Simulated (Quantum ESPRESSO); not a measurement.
Crystal: ZnAg.

```
Ag Zn
1.0
     3.15600    0.00000    0.00000
     0.00000    3.15600    0.00000
     0.00000    0.00000    3.15600
Ag Zn
1 1
Direct
  0.00000 0.00000 0.00000
  0.50000 0.50000 0.50000
```

* Program: Quantum ESPRESSO 7.5
* Task: single point
* Functional: PBE
* Potentials or basis: SSSP 1.3 efficiency PBE
* Cutoff: 816 eV
* Density cutoff: 5987 eV
* k mesh: 8 × 8 × 8
* Occupations: fermi-dirac, width 0.05 eV
* Spin: no spin polarisation

On this cell: pressure 2.7 GPa; largest force zero by symmetry; band gap on the k mesh none (metal or under the smearing width).

The same run follows on a disturbed copy (atoms moved at random, drawn with an rms of 0.05 Å):

```
CELL_PARAMETERS angstrom
3.15600 0.00000 0.00000
0.00000 3.15600 0.00000
0.00000 0.00000 3.15600
ATOMIC_POSITIONS crystal
Ag 0.99086 0.00157 0.01541
Zn 0.51026 0.50620 0.49614
```

What does the disturbed cell give?

The energy (extrapolated to zero smearing) moves by +7.1 meV/atom; pressure 3.0 GPa; largest force 0.327 eV/Å; band gap on the k mesh none (metal or under the smearing width).

Forces in eV/Å, atoms in the order of the input:
```
Ag   0.229  0.056 -0.227
Zn  -0.229 -0.056  0.227
```

Stress tensor (GPa, compression positive):
```
 2.96  0.07 -0.29
 0.07  3.10 -0.07
-0.29 -0.07  2.97
```

Of two timed runs behind this (PBE single point; inputs of 2 atoms), the shorter took 23 s of wall time and the longer 2.2 min, on one thread of Arm Neoverse V2. Launch command: `OMP_NUM_THREADS=1 pw.x -in pw.in > pw.out`. The hosts were shared with other jobs, which can slow a run.
